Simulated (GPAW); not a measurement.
The system is BaTiO3.

```
CELL_PARAMETERS angstrom
3.99980 0.00000 0.00000
0.00000 3.99980 0.00000
0.00000 0.00000 4.01800
ATOMIC_POSITIONS crystal
Ba 0.00000 0.00000 0.00000
Ti 0.50000 0.50000 0.49000
O 0.00000 0.50000 0.51700
O 0.50000 0.00000 0.51700
O 0.50000 0.50000 0.01900
```

```yaml
Program: GPAW 26.7.0
Task: relaxation of cell and atoms
Functional: PBEsol
Potentials_or_basis: PAW data sets generated in the run's folder for this functional
Cutoff: 800 eV
Basis: pw
k_mesh: 5 × 5 × 5
Occupations: fermi-dirac, width 0.05 eV
Spin: no spin polarisation
```

At the start: pressure -2.4 GPa; volume 12.86 Å³/atom.

Task: Where does the relaxation end?

Result: Over 13 steps the energy falls by 2.4 meV/atom and the volume is 12.76 Å³/atom (-0.7 %); space group P4mm (No. 99, to 0.05 Å).

The path:
```tsv
step	energy change (eV)	largest force (eV/Å)	pressure (GPa)	volume (Å³)
1	0.0000	0.2906	-2.35	64.28
2	-0.0029	0.2331	-1.99	64.18
3	-0.0086	0.0902	-0.04	63.66
4	-0.0089	0.0455	-0.20	63.69
5	-0.0096	0.0200	-0.24	63.67
6	-0.0101	0.0643	-0.04	63.58
7	-0.0104	0.0645	0.23	63.50
8	-0.0105	0.0446	0.41	63.46
9	-0.0106	0.0188	0.51	63.45
10	-0.0110	0.0201	0.54	63.50
11	-0.0116	0.0358	0.39	63.61
12	-0.0121	0.0240	0.11	63.75
13	-0.0122	0.0151	-0.04	63.81
```

Final structure:
```xyz
5
Lattice="3.9680 0.0000 0.0000 0.0000 3.9680 0.0000 0.0000 0.0000 4.0525" Properties=species:S:1:pos:R:3 pbc="T T T"
Ba    0.0000    0.0000   -0.0020
Ti    1.9840    1.9840    1.9611
O     0.0000    1.9840    2.0922
O     1.9840    0.0000    2.0922
O     1.9840    1.9840    0.1100
```

Caveat: the real-space grid changes only in steps as the cell moves.

Timing: the PBEsol cell relaxation behind this (5 atoms in its input) took 9.5 min on one thread of Arm Neoverse V1. The host was shared with other jobs.
